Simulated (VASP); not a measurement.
SrAs2Pd2:

```xyz
5
Lattice="-2.1990 2.1990 5.1546 2.1990 -2.1990 5.1546 2.1990 2.1990 -5.1546" Properties=species:S:1:pos:R:3 pbc="T T T"
Sr    0.0000    0.0000    0.0000
As    0.0000    0.0000    6.4307
As    0.0000    0.0000    3.8784
Pd    0.0000    2.1990    2.5773
Pd    2.1990    0.0000    2.5773
```

The cell is a database's computed one.

- Program: VASP 6.6.1
- Task: relaxation of cell and atoms
- Functional: PBE
- Potentials or basis: VASP PAW PBE potentials, release 64 (Sr_sv, As, Pd)
- Cutoff: 600 eV
- k mesh: 12 × 12 × 12
- Occupations: methfessel-paxton, width 0.1 eV
- Spin: no spin polarisation

At the start: pressure 2.0 GPa; volume 19.94 Å³/atom.

Question: How do energy, volume and symmetry change on relaxing?

Answer: Over 8 steps the energy falls by 3.0 meV/atom and the volume is 20.42 Å³/atom (+2.4 %); space group I4/mmm (No. 139, to 0.05 Å).

The path:
| step | energy change (eV) | largest force (eV/Å) | pressure (GPa) | volume (Å³) |
| --- | --- | --- | --- | --- |
| 1 | 0.0000 | 0.0146 | 2.05 | 99.70 |
| 2 | -0.0081 | 0.1645 | -1.23 | 103.42 |
| 3 | -0.0139 | 0.0974 | 0.04 | 101.93 |
| 4 | -0.0139 | 0.0996 | -0.02 | 101.98 |
| 5 | -0.0146 | 0.0540 | -0.04 | 102.06 |
| 6 | -0.0148 | 0.0114 | -0.04 | 102.19 |
| 7 | -0.0148 | 0.0074 | -0.04 | 102.15 |
| 8 | -0.0149 | 0.0016 | 0.03 | 102.09 |

Final structure:
```
CELL_PARAMETERS angstrom
-2.21593 2.21593 5.19748
2.21593 -2.21593 5.19748
2.21593 2.21593 -5.19748
ATOMIC_POSITIONS crystal
Sr 0.00000 0.00000 0.00000
As 0.62471 0.62471 0.00000
As 0.37529 0.37529 0.00000
Pd 0.75000 0.25000 0.50000
Pd 0.25000 0.75000 0.50000
```

The PBE cell relaxation behind this (5 atoms in its input) took 11 min on 2 MPI ranks of Intel Xeon 6975P-C (Granite Rapids). Launch command: `mpirun -np 2 vasp_std > vasp.out`. The host was shared, so the time is rough.
